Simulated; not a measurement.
Runs of the program on MoS2. The cell holds a slab with vacuum, 6 atoms: a = 3.185 Å, b = 3.185 Å, c = 21.671 Å, α = 90.00°, β = 90.00°, γ = 120.00°.

```tsv
task	level	potentials or basis	cell	cutoff (eV)	points for each segment of the path	gap on the mesh (eV)	V0 of scaled cells (Å³/atom)	B0 (GPa)	largest force (eV/Å)
equation of state	rPW86-PBE+rVV10	built-in PAW	as given	420	-	-	(b)	76	-
band structure	PBE	PseudoDojo standard (PBE files)	as given	1088	14	1.39	-	-	0.24
relaxation of cell and atoms	BLYP+D3(BJ)	built-in PAW	relaxed	420	-	0.71	-	-	-
band structure	LDA	built-in PAW	as given	420	14	1.36	-	-	0.38
equation of state	PBEsol+D3(BJ)	built-in PAW	as given	420	-	-	30.54	(a)	-
```

Alike in all rows: no spin polarisation; k mesh 10 × 10 × 2; smearing fermi-dirac 0.05 eV.

Q: Fill in the values left out.

A: (a) 92; (b) 32.80.

Caveats: the cell was scaled at fixed shape and fractional positions, which overstates the stiffness of a crystal with free parameters, most of all of layers and chains (some runs); the k mesh misses the band edges, so the gap on the mesh is wider than the one along the path (some runs); the PAW data sets come from PBE, with cores solved anew for the run's functional, which leaves a small shift of forces and pressure (some runs); the potentials were made for another functional, which shifts forces and pressure (some runs); the volume moved by over 15 % (some runs); the plane-wave basis is chosen anew once the cell has moved, so the energies of steps on either side of that aren't comparable (some runs).

A k mesh can miss the band edges, and the runs leave out spin-orbit coupling on Mo.

Cost: 5 timed runs behind this (inputs of 6 atoms) needed 14 to 88 s of wall time each (median 34 s), on 2 threads of Intel Xeon Platinum 8581C (Emerald Rapids). For example: LDA band structure, 14 s; PBEsol+D3(BJ) equation of state, 22 s; PBE band structure, 69 s; BLYP+D3(BJ) cell relaxation, 88 s. This isn't a like-for-like benchmark. The hosts were shared with other jobs. The program was a development build.
